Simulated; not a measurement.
## HfRu (CsCl-type structure)

**What was measured.** A cell as deposited of cubic HfRu (space group Pm-3m), temperature not stated, from the Crystallography Open Database (1972), has a = 3.233 Å and 16.90 Å³/atom.

Computed with an electronic-structure code (plane waves, PAW, 420 eV cutoff): PBE, scalar-relativistic, no spin polarisation, 10×10×10 k-mesh, Gaussian smearing of 0.05 eV; PAW files: the program's generated set soft_2.

```
Hf Ru
1.0
     3.24674    0.00000    0.00000
     0.00000    3.24674    0.00000
     0.00000    0.00000    3.24674
Hf Ru
1 1
Cartesian
  0.0000 0.0000 0.0000
  1.6234 1.6234 1.6234
```

The start was a prototype's sites filled with these elements; the Crystallography Open Database holds the compound in this structure.

The geometry was relaxed with PBE and stays fixed; the gap of the first row includes a band path, the others are on their meshes. A negative pressure means that the level wants a smaller cell.

```
 level            k-mesh  gap (eV)  P (GPa)  f electrons (Löwdin)  rough cost (core-min)
   PBE          10×10×10     metal      0.0                 14.00                      –
r²SCAN  10×10×10, 500 eV     metal     -3.5                 14.00                   0.22
```

(1) One more run on this cell gave a gap of zero (metallic), a pressure of -12.2 GPa. Which level was it?
A. PBE with spin–orbit coupling (10×10×10)
B. LDA (10×10×10)
C. HSE06 (6×6×6)
D. PBEsol (10×10×10)

(2) One more run on this cell gave a gap of zero (metallic), a pressure of -0.3 GPa. Which level was it?
A. PBEsol (10×10×10)
B. PBE with spin–orbit coupling (10×10×10)
C. LDA (10×10×10)
D. HSE06 (6×6×6)

Answers:

(1) B.

(2) B.

The levels offered and not asked for:
| level | k-mesh | gap (eV) | P (GPa) | f electrons (Löwdin) | rough cost (core-min) |
| --- | --- | --- | --- | --- | --- |
| HSE06 | 6×6×6 | metal | -2.3 | 14.00 | 1.3 |
| PBEsol | 10×10×10 | metal | -7.2 | 14.00 | 0.1 |

**Why the levels differ.**

To first order a pressure P at this geometry moves the equilibrium volume by ΔV/V ≈ P/B0, with B0 = 195 GPa from PBE's equation of state: r²SCAN −3.54/194.8 = −1.8 %, about 16.8 Å³/atom; PBEsol −7.18/194.8 = −3.7 %, about 16.5 Å³/atom; LDA −12.24/194.8 = −6.3 %, about 16.0 Å³/atom; HSE06 −2.34/194.8 = −1.2 %, about 16.9 Å³/atom (from 17.11). These are estimates, not relaxations, and those over 6 % overshoot where the cell shrinks, since it stiffens.

The database's cell has 16.90 Å³/atom; among these estimates HSE06 comes closest.

The pressures rise from LDA over PBEsol to PBE. The gradient terms favour an uneven density and so weaken the binding; PBEsol's are smaller than PBE's, and LDA has none.

**Comparison.** The computed cell (3.247 Å, 17.11 Å³/atom) differs from the database's by +1.3 % in volume, about +0.4 % in length. PBE usually overestimates volumes by a few per cent.

The hybrid's mesh is coarser. The hybrid's pressure is less tightly converged. Pressures are a third of the stress tensor's trace; costs are rough, on shared cores (Arm Neoverse V1).
